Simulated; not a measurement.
# LaMnO3 (R-3c): single point with PBE

Aim: the single point of LaMnO3 with PBE.

Everything below comes from runs of the program. Logs are shortened: lines on timing, memory, paths and dates and some standing lists are left out, and cuts for length are marked.

**Experimental background.**

From “Pbnm to R3-c phase transformation in (1-x)LaFeO3.xLaMnO3 solid solution due to modifications in structure, octahedral tilt and valence states of Fe-Mn”, 2020, arxiv:2012.13824, for a powder of LaMnO3 at 300 K: band gap 1.35 eV (optical).

The results are compared with them further down.

## Step 1: The crystal as given

Symmetry: R-3c, No. 167, trigonal system. The conventional cell has a = 5.501 Å, b = 5.501 Å, c = 13.276 Å, α = 90.00°, β = 90.00°, γ = 120.00°. Around La (site symmetry 32) lie 9 O at 2.44 to 2.74 Å. Mn (site symmetry -3) has 6 O at 1.96 Å as nearest neighbours. O (site symmetry 2) has 2 Mn at 1.96 Å as nearest neighbours.

## Step 2: Single point, PBE, collinear spin, ferromagnetic start

File input.yaml:

```yaml
crystal:
  lattice:
    - [2.7504, 1.5879441804, 4.4253333333]
    - [-2.7504, 1.5879441804, 4.4253333333]
    - [0.0, -3.1758883608, 4.4253333333]
  atoms:
    - { symbol: La, position: [0.25, 0.25, 0.25] }
    - { symbol: La, position: [0.75, 0.75, 0.75] }
    - { symbol: Mn, position: [0.5, 0.5, 0.5], spin: 4.0 }
    - { symbol: Mn, position: [0.0, 0.0, 0.0], spin: 4.0 }
    - { symbol: O, position: [0.3067, 0.75, 0.1933] }
    - { symbol: O, position: [0.75, 0.1933, 0.3067] }
    - { symbol: O, position: [0.1933, 0.3067, 0.75] }
    - { symbol: O, position: [0.6933, 0.25, 0.8067] }
    - { symbol: O, position: [0.25, 0.8067, 0.6933] }
    - { symbol: O, position: [0.8067, 0.6933, 0.25] }
hamiltonian:
  xc: pbe
  pseudopotentials: { kind: paw }
magnetization:
  spin_polarized: true
kpoints:
  mp_grid: { grid: [6, 6, 6] }
scf:
  occupations: { method: gaussian, width: 0.014 }
output:
  forces: true
  stress: true
  eigenvalues: true
  write_density: true
  write_potential: true
  elf: true
  volumetric_format: npy
```

Potentials or basis: built-in PAW.

Command:

```console
$ dft run input.yaml --threads 4 --pin off --max-ram 11264MiB --backend cpu --events-out ev --progress --plain --runs-dir out
```

The log of the run:

```text
Warning: RAYON_NUM_THREADS=4 ignored (pool sized by the plan → 4); use --threads N
Engine: dft, x86_64-unknown-linux-gnu
Pseudopotentials: kind: paw
Pseudopotential: La, paw, valence charge 11, recommended cutoff 420 eV (normal), La.paw
Pseudopotential: Mn, paw, valence charge 15, recommended cutoff 420 eV (normal), Mn.paw
Pseudopotential: O, paw, valence charge 6, recommended cutoff 420 eV (normal), O.paw
Functional definition: PBE
  parameter kappa = 0.804
  parameter beta = 0.06672455060314922
  exchange = pbe_x(kappa = kappa, mu = beta*pi^2/3)
  correlation = pbe_c(beta = beta)
Crystal: 10 atoms, lattice volume = 115.965 Å³
Basis set: ecut = 420 eV, 2253 PW (Γ), exchange–correlation on 80×80×80 points (8 copies of the dense FFT grid, shifted against one another)
Bands: 58, of which v1, the nominal top of the filled ones, is band 44 counted from 1 (43 counted from 0)
Symmetry: 12 space group operations
Space group: R-3c (ITA 167), of the structure as read, at distance tolerance 4.9e-5 Å
Magnetic group: BNS 167.103 (UNI 1333), of the structure as read, at distance tolerance 4.9e-5 Å
k-points: 32 of 216
Non-local potential: La, projectors of the file, l = 0: 3, l = 1: 2, l = 2: 2, l = 3: 3
Non-local potential: Mn, projectors of the file, l = 0: 3, l = 1: 2, l = 2: 3, l = 3: 1
Non-local potential: O, projectors of the file, l = 0: 2, l = 1: 2, l = 2: 1
PAW form: soft (Blöchl's): semilocal exchange-correlation on the pseudo side does not see the compensation charge
PAW one-centre angular grid: La, 590 points (default); XC on 64 Gauss nodes
PAW one-centre angular grid: Mn, 590 points (default); XC on 64 Gauss nodes
PAW one-centre angular grid: O, 110 points (default); XC on 64 Gauss nodes
Initial density: superposition of atomic densities (chi_scale 0.1, normalization cell, long waves kept (reshape's long-wave potential 0.00 eV rms))
Starting moments: Σ|m| = 8 μB on 2 of 10 sites
Initial wavefunctions: pseudopotential atomic-orbital guess
Functional: x = pbe(κ = 0.804, μ = 0.2195149727645171), c = pbe(β = 0.06672455060314922)
SCF iter   1: F=—  HF=-23712.316827 eV  |F-HF|=—  |Δ(HF+E_count)|=         —  Δρ=4.46e-2 (↑4.46e-2 ↓3.97e-2)  dr2=5.45e0  dr2_m=2.62e-1  M=7.759 μB ∫|m|=7.789 μB  β_m=0.30  ethr=3.10e-3  ⟨swp⟩=4.5  Hψ=11942  notcnv=0
Mixer restart at iter 1: flushing history
preconditioner: auto → Resta (q_TF=auto, 2.606 Å⁻¹)  ε∞=8.6  [insulator: Δε(μ)=0.028 eV  Ē_g=10.310 eV  σ=0.014 eV  W_gap=0.57  n_scr=26 (ndim 8)  ℏωp=28.4 eV  f_vac=0.000  D(μ)=3.73/eV (n_scr^D=26)  ε∞_Penn≈8.6]
spin=Collinear: Resta preconditioning applied to the charge; magnetization (m = ρ↑ − ρ↓) channel mixes plain (no charge-response kernel on spin).
SCF iter   2: F=—  HF=-23712.956732 eV  |F-HF|=—  |Δ(HF+E_count)|=   6.40e-1  Δρ=2.25e-2 (↑2.25e-2 ↓1.89e-2)  dr2=1.12e0  dr2_m=1.16e-1  M=7.759 μB ∫|m|=7.818 μB  β_m=0.40  ethr=3.10e-3  ⟨swp⟩=3.0  Hψ=6556  notcnv=0  defer=412
SCF iter   3: F=—  HF=-23713.465514 eV  |F-HF|=—  |Δ(HF+E_count)|=   5.09e-1  Δρ=1.05e-2 (↑1.05e-2 ↓9.61e-3)  dr2=2.75e-1  dr2_m=2.64e-2  M=7.759 μB ∫|m|=7.849 μB  β_m=0.61  ethr=1.27e-3  ⟨swp⟩=2.9  Hψ=5997  notcnv=0  defer=419
SCF iter   4: F=—  HF=-23713.653310 eV  |F-HF|=—  |Δ(HF+E_count)|=   1.88e-1  Δρ=2.60e-3 (↑2.60e-3 ↓1.95e-3)  dr2=1.61e-2  dr2_m=1.12e-3  M=7.752 μB ∫|m|=7.878 μB  β_m=0.80  ethr=3.13e-4  ⟨swp⟩=3.7  Hψ=7847  notcnv=0  defer=422
SCF iter   5: F=—  HF=-23713.658973 eV  |F-HF|=—  |Δ(HF+E_count)|=   5.66e-3  Δρ=1.35e-3 (↑1.35e-3 ↓5.98e-4)  dr2=2.59e-3  dr2_m=2.05e-4  M=7.733 μB ∫|m|=7.865 μB  β_m=0.74  ethr=1.84e-5  ⟨swp⟩=4.5  Hψ=6755  notcnv=0  defer=416
SCF iter   6: F=—  HF=-23713.659694 eV  |F-HF|=—  |Δ(HF+E_count)|=   7.21e-4  Δρ=4.58e-4 (↑4.58e-4 ↓4.55e-4)  dr2=1.76e-4  dr2_m=1.72e-4  M=7.751 μB ∫|m|=7.881 μB  β_m=0.74  ethr=2.94e-6  ⟨swp⟩=3.2  Hψ=7431  notcnv=0  defer=413
SCF iter   7: F=—  HF=-23713.659771 eV  |F-HF|=—  |Δ(HF+E_count)|=   7.71e-5  Δρ=2.15e-4 (↑2.15e-4 ↓1.75e-4)  dr2=3.76e-5  dr2_m=3.03e-5  M=7.751 μB ∫|m|=7.881 μB  β_m=0.87  ethr=2.00e-7  ⟨swp⟩=2.1  Hψ=5267  notcnv=0  defer=410
SCF iter   8: F=—  HF=-23713.659794 eV  |F-HF|=—  |Δ(HF+E_count)|=   2.33e-5  Δρ=4.48e-5 (↑4.48e-5 ↓1.86e-5)  dr2=1.91e-6  dr2_m=5.97e-7  M=7.752 μB ∫|m|=7.882 μB  β_m=0.94  ethr=4.28e-8  ⟨swp⟩=2.0  Hψ=6312  notcnv=0  defer=410
SCF iter   9: F=—  HF=-23713.659795 eV  |F-HF|=—  |Δ(HF+E_count)|=   6.06e-7  Δρ=4.16e-6 (↑4.16e-6 ↓3.20e-6)  dr2=3.77e-8  dr2_m=1.66e-9  M=7.752 μB ∫|m|=7.882 μB  β_m=0.97  ethr=2.17e-9  ⟨swp⟩=2.2  Hψ=5983  notcnv=0  defer=410
SCF iter  10: F=-23713.659795 eV  HF=-23713.659795 eV  |F-HF|=5.27e-9  |Δ(HF+E_count)|=   4.07e-8  Δρ=1.86e-6 (↑1.86e-6 ↓1.45e-6)  dr2=1.00e-8  dr2_m=2.16e-10  M=7.752 μB ∫|m|=7.882 μB  ethr=4.28e-11  ⟨swp⟩=15.8  Hψ=28748  notcnv=0
SCF 1 converged in 10 iterations: F = -23713.659795 eV  dr2 = 1.00e-8
SCF converged after 10 iterations
Magnetization: 7.7518 μB (47.8759 up, 40.1241 down)
Absolute magnetization: 7.8954 μB (∫|ρ↑−ρ↓|, with the PAW one-centre terms)
Spin contamination: 0.0706 ħ² per cell (⟨S²⟩ above its minimum at these occupations)
Per-site moments (μB) at R_I (Å): [(0.018287576237485625, 1.0058831640066048), (0.01828757623748555, 1.0058831640066048), (3.1282283434581406, 0.8086282520778599), (3.1282283434581437, 0.80862825207786), (0.06759085490816695, 0.8086282520778603), (0.06759085490816698, 0.8086282520778603), (0.0675908549081671, 0.8086282520778603), (0.06759085490816737, 0.8086282520778599), (0.0675908549081673, 0.8086282520778603), (0.06759085490816727, 0.80862825207786)]
Free energy (F): -23713.659795 eV
Harris-Foulkes:  -23713.659795 eV  (|F-HF|=5.27e-9)
Internal energy: -23713.659572 eV  (E = F + TS)
E sigma→0 (E₀):  -23713.659683 eV
Entropy (-TS):   -0.000223 eV (-0.022 meV/atom)
Fermi energy:    14.909575 eV
--- Per-component energies (eV) ---
  E_band       = -369.827224
  E_kinetic    = 2043.693126
  E_local      = -6817.916595  (includes V_loc(G=0)·N_el)
  E_nonlocal   = 971.395829
  E_hartree    = 2763.826972
  E_xc         = -952.424053
  E_vxc        = -1156.176238  (∫ρ·V_xc dr)
  E_paw        = -14383.313056  (= ΣΔE_a)
  E_vpaw       = -938.499194  (= ΣTr[D̂ρ^β])
  E_aug_tail   = 0.014431  (compensation charges beyond the density's cutoff)
  E_ewald      = -7338.936227
  E_smearing   = -0.000223  (= −TS)
  E_closure    = 0.000000  (closes the sum)
  Σ components = -23713.659795   (vs F -23713.659795, Δ=0.00e0)
--- Forces (eV/Å), atoms counted from 1 ---
  atom   1  La     0.00000000     0.00000000     0.00000000
  atom   2  La    -0.00000000    -0.00000000    -0.00000000
  atom   3  Mn     0.00000000     0.00000000     0.00000000
  atom   4  Mn     0.00000000     0.00000000    -0.00000000
  atom   5  O      0.04459369     0.07723853    -0.00000000
  atom   6  O      0.04459369    -0.07723853     0.00000000
  atom   7  O     -0.08918738     0.00000000    -0.00000000
  atom   8  O     -0.04459369    -0.07723853     0.00000000
  atom   9  O     -0.04459369     0.07723853    -0.00000000
  atom  10  O      0.08918738    -0.00000000     0.00000000
  max |Σ_I F_I| component: 1.39e-17 eV/Å
--- Stress (GPa, compression-positive) ---
        8.099573       0.000000      -0.000000
        0.000000       8.099573      -0.000000
       -0.000000      -0.000000       7.125518
  P = ⅓ Tr σ = 7.7749 GPa (77.749 kbar)
--- Band table (eV; the first three rows and the last of 64) ---
  k-point 0 ↑: bands = ["-67.4208", "-67.4207", "-36.1682", "-36.1682", "-36.1639", "-36.1639", "-36.1597", "-36.1556", "-18.0887", "-17.8913", "-5.3926", "-4.6390", "-4.6390", "-4.5872", "-4.5872", "-4.3020", "-2.2088", "-1.7724", "-1.7724", "-1.6542", "-1.4724", "-1.4724", "6.5594", "7.7642", "7.7642", "8.6830", "8.6830", "8.7214", "8.8593", "8.8593", "8.9979", "10.4264", "10.6795", "10.6795", "10.8734", "11.0374", "11.0374", "11.4526", "11.4526", "11.7050", "11.7310", "11.7310", "11.9124", "12.9021", "12.9021", "13.3397", "13.6604", "13.6604", "16.3522", "16.3522", "16.7632", "16.7632", "16.8251", "16.8852", "16.8962", "16.8962", "16.9986", "17.0487"]
  k-point 1 ↑: bands = ["-67.4208", "-67.4207", "-36.1679", "-36.1679", "-36.1642", "-36.1642", "-36.1594", "-36.1559", "-18.0737", "-17.9031", "-5.4830", "-4.8621", "-4.6994", "-4.6069", "-4.4844", "-4.3123", "-2.1099", "-1.8346", "-1.5590", "-1.5012", "-1.4162", "-1.3323", "6.7385", "7.8360", "7.8384", "8.4402", "8.5009", "8.6959", "8.7117", "8.8075", "8.9078", "9.9167", "10.0223", "10.7027", "10.8069", "11.0371", "11.1020", "11.3298", "11.5101", "11.6005", "11.8153", "11.8402", "11.9338", "13.0596", "13.1078", "13.2338", "13.7664", "13.8039", "16.4012", "16.4678", "16.5983", "16.6505", "16.7632", "16.7790", "16.8146", "16.9203", "16.9928", "17.0338"]
  k-point 2 ↑: bands = ["-67.4208", "-67.4207", "-36.1672", "-36.1672", "-36.1650", "-36.1650", "-36.1586", "-36.1566", "-18.0343", "-17.9361", "-5.5839", "-5.2393", "-4.7447", "-4.6883", "-4.3999", "-4.3402", "-1.9218", "-1.8088", "-1.3414", "-1.3222", "-1.1385", "-1.0484", "7.0982", "7.8310", "8.0347", "8.0411", "8.2238", "8.5959", "8.6029", "8.7458", "8.7591", "9.3288", "9.3364", "9.8818", "10.7076", "10.8651", "10.8941", "11.1284", "11.5130", "11.5226", "12.1297", "12.1881", "12.2461", "12.9472", "12.9833", "13.0201", "14.3638", "14.4488", "15.9924", "16.0002", "16.6368", "16.6853", "16.7512", "16.7549", "16.8199", "16.9267", "16.9458", "16.9620"]
  k-point 31 ↓: bands = ["-63.4574", "-63.4574", "-32.3008", "-32.3008", "-32.3008", "-32.3008", "-32.2933", "-32.2933", "-17.9663", "-17.9663", "-5.1846", "-5.1846", "-4.5872", "-4.5872", "-4.5872", "-4.5872", "-1.3306", "-1.3306", "-1.3306", "-1.3306", "-1.0619", "-1.0619", "7.8438", "7.8438", "8.9139", "8.9139", "8.9139", "8.9139", "9.3855", "9.3855", "9.6548", "9.6548", "9.6548", "9.6548", "11.0925", "11.0925", "11.1299", "11.1299", "11.1299", "11.1299", "15.7545", "15.7545", "15.7646", "15.7646", "15.7646", "15.7646", "16.8103", "16.8103", "16.8103", "16.8103", "16.9186", "16.9186", "17.0278", "17.0278", "17.0278", "17.0278", "17.0438", "17.0438"]
```

Run time: 6.3 s. Hardware: 4 threads of Intel Xeon 6975P-C (Granite Rapids), shared host; peak memory 0.77 GiB.

What came out:

```
Free energy            : -23713.6598 eV
Pressure               : 7.8 GPa
Largest force          : 0.089 eV/Å
Band gap on the k mesh : none (metal or under the smearing width)
Net moment             : 7.75 μB per cell
Absolute moment        : 7.90 μB per cell
Site moments           : La +0.02; Mn +3.13; O +0.07 μB
```

Forces in eV/Å, atoms in the order of the input:
```
La   0.000  0.000  0.000
La   0.000  0.000  0.000
Mn   0.000  0.000  0.000
Mn   0.000  0.000  0.000
O    0.045  0.077  0.000
O    0.045 -0.077  0.000
O   -0.089  0.000  0.000
O   -0.045 -0.077  0.000
O   -0.045  0.077  0.000
O    0.089  0.000  0.000
```

Levels at points of the mesh, in eV from the Fermi level:
Spin up:
```csv
k point,band 45,band 46,band 47,band 48,band 49,band 50,band 51,band 52
"(0.00, 0.00, 0.00)",-2.01,-1.57,-1.25,-1.25,1.44,1.44,1.85,1.85
"(0.00, 0.00, -0.50)",-2.12,-2.12,0.27,0.27,0.38,0.38,1.80,1.80
"(0.00, -0.50, -0.50)",-1.93,-1.83,-1.43,-0.75,0.31,1.76,1.78,1.78
"(-0.50, -0.50, -0.50)",-2.20,-2.20,0.23,0.23,0.23,0.23,1.90,1.90
```
Spin down:
```tsv
k point	band 36	band 37	band 38	band 39	band 40	band 41	band 42	band 43	band 44	band 45
(0.00, 0.00, 0.00)	-3.48	-3.48	-3.06	-3.06	-2.89	-0.19	-0.17	-0.17	1.05	1.05
(0.00, 0.00, -0.50)	-3.87	-3.67	-3.67	-3.21	-3.21	0.69	0.69	0.75	0.75	0.95
(0.00, -0.50, -0.50)	-4.11	-3.90	-3.52	-3.48	-3.01	-0.14	0.76	0.85	1.07	1.28
(-0.50, -0.50, -0.50)	-3.82	-3.78	-3.78	-3.78	-3.78	0.84	0.84	0.85	0.85	0.85
```

Caveat: the pressure holds a Pulay correction of +0.6 GPa for the finite cutoff; semilocal functionals often make such compounds metallic where correlation or magnetic order opens a gap, which also shifts bond lengths; only a ferromagnetic start was run, and an antiferromagnetic order may lie lower in energy. Spin-orbit coupling is left out, which matters for the levels of La.

## Step 3: How close it comes

Step 2. Measured gap of LaMnO3: 1.35 eV (optical; 300 K; powder; “Pbnm to R3-c phase transformation in (1-x)LaFeO3.xLaMnO3 solid solution due to modifications in structure, octahedral tilt and valence states of Fe-Mn”, 2020, arxiv:2012.13824). This calculation gives 0.00 eV (-1.35 eV). So large a miss can be the level of theory's own, or it may mean another phase, state or a wrong row. Spin-orbit coupling on La is left out. The value is that of PBE on a finite k mesh, which can miss the band edges, without temperature or zero-point motion. Semilocal functionals fall short of measured gaps as a rule. The run's magnetic order (collinear spin, ferromagnetic start) needn't be the measured crystal's.
